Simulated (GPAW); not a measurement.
Crystal: SiC (Moissanite 3C).

```
Si C
1.0
     0.00000    2.17900    2.17900
     2.17900    0.00000    2.17900
     2.17900    2.17900    0.00000
Si C
1 1
Direct
  0.00000 0.00000 0.00000
  0.25000 0.25000 0.25000
```

Base run:

* Program: GPAW 26.7.0
* Functional: mBEEF
* Potentials or basis: GPAW PAW data sets (gpaw-data 1.2.1)
* Cutoff: 800 eV
* Basis: pw
* k mesh: 10 × 10 × 10
* Occupations: fermi-dirac, width 0.05 eV
* Spin: no spin polarisation

Its results: band gap on the k mesh 1.81 eV, indirect (least direct gap 5.12 eV).

Task: After a change of settings the same cell gave: band gap on the k mesh 1.64 eV, indirect (least direct gap 4.78 eV). Which change was it?
A. functional from mBEEF to vdW-DF
B. functional from mBEEF to WC; potentials or basis from GPAW PAW data sets (gpaw-data 1.2.1) to PAW data sets generated in the run's folder for this functional
C. functional from mBEEF to TASK; band points from 80 to 60
D. functional from mBEEF to BP86; potentials or basis from GPAW PAW data sets (gpaw-data 1.2.1) to PAW data sets generated in the run's folder for this functional

Result: A.

Not every run made on this cell is shown here.

Run times: 9 timed runs behind this (inputs of 2 atoms) took 17 s to 1.7 min of wall time each (median 29 s), on one thread of various AMD EPYC and Arm Neoverse processors. Of these: BP86 band structure, 23 s; mBEEF band structure, 94 s. Each time covers all that its run computed. The hosts were shared with other jobs, which can slow a run.
